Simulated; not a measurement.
Crystal: La2BiO2.

```
Bi La O
1.0
    -2.03704    2.03704    7.10341
     2.03704   -2.03704    7.10341
     2.03704    2.03704   -7.10341
Bi La O
1 2 2
Direct
  0.00000 0.00000 0.00000
  0.33533 0.33533 0.00000
  0.66467 0.66467 0.00000
  0.25000 0.75000 0.50000
  0.75000 0.25000 0.50000
```

The cell comes from a database or a generator and needn't be the stable form of this composition.

* Program: an electronic-structure code
* Task: single point
* Functional: PBE
* Potentials or basis: built-in PAW
* Cutoff: 420 eV (not typed: the program's choice for these potentials)
* k mesh: 9 × 9 × 9
* Occupations: fermi-dirac, width 0.05 eV
* Spin: no spin polarisation

On this cell: pressure 1.0 GPa; largest force 0.066 eV/Å; band gap on the k mesh none (metal or under the smearing width).

The same run follows on a disturbed copy (atoms moved at random, drawn with an rms of 0.05 Å):

```
Bi La O
1.0
    -2.03704    2.03704    7.10341
     2.03704   -2.03704    7.10341
     2.03704    2.03704   -7.10341
Bi La O
1 2 2
Cartesian
  -0.0101 0.0098 0.0503
  0.0400 0.0140 4.7932
  0.0372 0.0399 9.4793
  2.0565 0.0017 3.5435
  -0.0121 2.0220 3.5312
```

Task: What changes?

Result: The energy (extrapolated to zero smearing) moves by +8.1 meV/atom; pressure 1.3 GPa; largest force 0.630 eV/Å; band gap on the k mesh none (metal or under the smearing width).

Forces on the atoms (eV/Å):
```
Bi   0.051  0.006 -0.210
La  -0.165 -0.060 -0.159
La  -0.242 -0.273 -0.495
O   -0.020  0.124  0.401
O    0.376  0.203  0.463
```

Stress tensor (GPa, compression positive):
```
 1.43 -0.02  0.10
-0.02  1.33  0.29
 0.10  0.29  1.21
```

Caveats: spin-orbit coupling is left out, which moves the levels of the heavy elements; an odd number of electrons without spin polarisation forces a metal; a magnetic or distorted state may lie lower.

Of two timed runs behind this (PBE single point; inputs of 5 atoms), the shorter needed 11 s of wall time and the longer 94 s, on 2 threads of Intel Xeon at 2.7 GHz. Launch command: `dft run input.yaml --threads 2 --pin off --max-ram 5120MiB --backend cpu --events-out ev --progress --plain --runs-dir out`. The hosts were shared, and the program was a development build.
